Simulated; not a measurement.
The system is ThSi2Pt2.

```xyz
5
Lattice="-2.1275 2.1275 4.8922 2.1275 -2.1275 4.8922 2.1275 2.1275 -4.8922" Properties=species:S:1:pos:R:3 pbc="T T T"
Th    0.0000    0.0000    0.0000
Pt    2.1275    0.0000    2.4461
Pt    0.0000    2.1276    2.4461
Si    0.0000    0.0000    6.1152
Si    0.0000    0.0000    3.6692
```

```yaml
Program: an electronic-structure code
Task: single point
Functional: PBE
Potentials_or_basis: built-in PAW
Cutoff: "420 eV (not typed: the program's choice for these potentials)"
k_mesh: 9 × 9 × 9
Occupations: fermi-dirac, width 0.05 eV
Spin: no spin polarisation
```

On this cell: pressure 5.9 GPa; largest force 0.930 eV/Å; band gap on the k mesh none (metal or under the smearing width).

The same run follows on a disturbed copy (atoms moved at random, drawn with an rms of 0.05 Å):

```xyz
5
Lattice="-2.1275 2.1275 4.8922 2.1275 -2.1275 4.8922 2.1275 2.1275 -4.8922" Properties=species:S:1:pos:R:3 pbc="T T T"
Th    0.0320    0.0111   -0.0341
Pt    2.0976    0.0143    2.4650
Pt    0.0305    2.1205    2.4831
Si   -0.0009    0.0319    6.1390
Si    0.0108    0.0025    3.6915
```

**Question.** What changes?

**Answer.** The energy (extrapolated to zero smearing) moves by +6.2 meV/atom; pressure 6.2 GPa; largest force 1.072 eV/Å; band gap on the k mesh none (metal or under the smearing width).

Forces on the atoms (eV/Å):
```
Th  -0.147  0.017  0.546
Pt   0.291  0.126 -0.201
Pt  -0.202  0.048 -0.216
Si   0.315 -0.162 -1.012
Si  -0.258 -0.029  0.883
```

Stress tensor (GPa, compression positive):
```
 6.31 -0.08 -0.82
-0.08  6.38 -0.01
-0.82 -0.01  5.78
```

Caveats: spin-orbit coupling is left out, which moves the levels of the heavy elements; the cell's inner coordinates are idealised or old, which leaves forces on the atoms.

Of two timed runs behind this (PBE single point; inputs of 5 atoms), the shorter took 8 s of wall time and the longer 67 s, on 2 threads of Arm Neoverse V2. Launch command: `dft run input.yaml --threads 2 --pin off --max-ram 5120MiB --backend cpu --events-out ev --progress --plain --runs-dir out`. The hosts were shared, and the program was a development build.
